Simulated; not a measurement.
# CsMgPH12O10, one structure, two calculations

Cell: a computed structure from the Materials Project (it need not be an observed phase).

Space group F-43m (No. 216); a = 10.1355 Å.

```
site  Wyckoff  site symmetry       x       y       z
  Cs       4c           -43m  0.7500  0.2500  0.7500
  Mg       4a           -43m  0.0000  0.0000  0.0000
   H      48h            ..m  0.2609  0.5582  0.4418
   P       4d           -43m  0.2500  0.7500  0.2500
 O16      24f           2.mm  0.2055  0.5000  0.5000
 O17      16e            .3m  0.3391  0.6609  0.3391
```

One atom of each set is listed; the run and its k-mesh use a cell of 25 atoms with edges of 7.17, 7.17, 7.17 Å.

First run. Computed with an electronic-structure code: DFT, PBE, plane waves and PAW, scalar-relativistic, 420 eV cutoff, Γ-centred 4×4×4 k-points, Fermi–Dirac smearing 0.02 eV.

```tsv
site	V_zz (10²¹ V/m²)	η
H	2.69	0.15
O16	-12.61	0.81
O17	8.75	0.00
```

Second run. The same atoms and settings, except that the functional is r2SCAN and the cutoff is 500 eV.

Question: What does the second run give?

Answer: 

```
site    V_zz     η  change of V_zz
   H    2.59  0.16           -0.10
 O16  -12.89  0.82           -0.28
 O17    8.93  0.00           +0.18
```

The largest change of V_zz is on O16, from -12.61 to -12.89. In per cent, |V_zz| changes by -4 on H, +2 on O (all sites that start above 0.5). Sites without a gradient aren't listed.

The lattice is static: at room temperature water may turn and average the couplings of its hydrogen.
For the second run: The largest force is 0.6 eV/Å, so the atoms aren't at the calculated equilibrium and relaxing them would move these values.

Timing: of two timed runs behind this (inputs of 25 atoms), the shorter needed 26 s of wall time and the longer 41 s, on one thread of Intel Xeon Platinum 8259CL (Skylake/Cascade Lake). Launch command: `dft run input.yaml --threads 1 --pin off --max-ram 2560MiB --backend cpu --events-out ev --progress --plain --runs-dir out`. The hosts were shared with other jobs. The program was a development build.
